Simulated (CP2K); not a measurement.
Runs of CP2K 2026.2 on CuCl. Symmetry: P6_3mc, No. 186, hexagonal system. Conventional cell: a = 3.910 Å, b = 3.910 Å, c = 6.420 Å, α = 90.00°, β = 90.00°, γ = 120.00°. Cu (site symmetry 3m) is surrounded by 4 Cl at 2.38 to 2.47 Å. Cl (site symmetry 3m) has 4 Cu at 2.38 to 2.47 Å as nearest neighbours. 

```csv
level,U,PLUS_U_METHOD,gap on the mesh (eV),largest force (eV/Å)
LDA+U,Cu d U = 8.0 eV,MULLIKEN,3.16,0.03
LDA+U,Cu d U = 2.0 eV,MULLIKEN,1.08,0.07
LDA+U,Cu d U = 6.0 eV,MULLIKEN,2.67,0.05
LDA,-,-,(a),0.03
LDA+U,Cu d U = 4.0 eV,MULLIKEN,(b),0.08
```

Alike in all rows: task single point; potentials or basis GTH_POTENTIALS Cu GTH-PADE-q11, Cl GTH-PADE-q7; DZVP-MOLOPT-SR-GTH basis; no spin polarisation; cell as given; k mesh 6 × 6 × 3; smearing fermi-dirac 0.05 eV.

**Question.** Fill in the values left out.

**Answer.** (a) 0.20; (b) 1.95.

Caveats: the basis of atomic orbitals isn't converged, which shifts pressures, moduli and gaps; the U term came out negative, which shows unphysical Mulliken occupations (some runs); this program's U acts on Mulliken populations of all basis functions of the shell, so it isn't the U of plane-wave codes (some runs); energies scatter by some meV and the pressure isn't listed (some runs).

Wall-clock times with 4 atoms in the input: LDA+U single point (4 runs), 51 to 61 s each; LDA single point, 58 s. They ran on one thread of AMD EPYC 7R43 (Zen 3). Launch command: `OMP_NUM_THREADS=1 cp2k.psmp -i cucl_scf.inp -o cucl_scf.out`. This isn't a like-for-like benchmark. The hosts were shared with other jobs.
